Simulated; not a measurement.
BN: the effect of functional

The system is BN.

```xyz
4
Lattice="2.5709 0.0000 0.0000 -1.2854 2.2264 0.0000 0.0000 0.0000 4.2548" Properties=species:S:1:pos:R:3 pbc="T T T"
N     0.0000    1.4843    0.5330
N     1.2854    0.7421    2.6605
B     0.0000    1.4843    2.1262
B     1.2854    0.7421    4.2537
```

Measurements of this composition are mostly on another form, of space group No. 194.

The cell isn't the ideal one: volume scaled by 1.02.

Alike in all runs:

```yaml
Program: an electronic-structure code
Task: single point
Potentials_or_basis: all-electron LAPW, scalar-relativistic
Basis_error_allowed: 0.002 eV/atom
k_mesh: 12 × 12 × 6
Occupations: fermi-dirac, width 0.05 eV
Spin: no spin polarisation
```

```csv
functional,cutoff,gap on the mesh (eV),pressure (GPa),largest force (eV/Å)
LDA,405 eV (chosen from the basis error),?,?,?
PBEsol,403 eV (chosen from the basis error),5.01,-12.8,0.03
r2SCAN,403 eV (chosen from the basis error),5.76,-11.8,0.04
```

Q: What does the run with functional LDA give?

A: gap on the mesh 5.01 eV; pressure -20.3 GPa; largest force 0.04 eV/Å.

A k mesh can miss the band edges.

Wall times with 4 atoms in the input: PBEsol single point, 13 s; LDA single point, 13 s; r2SCAN single point, 14 s. They ran on 2 threads of Arm Neoverse V1. This isn't a like-for-like benchmark. The hosts were shared with other jobs. The program was a development build.
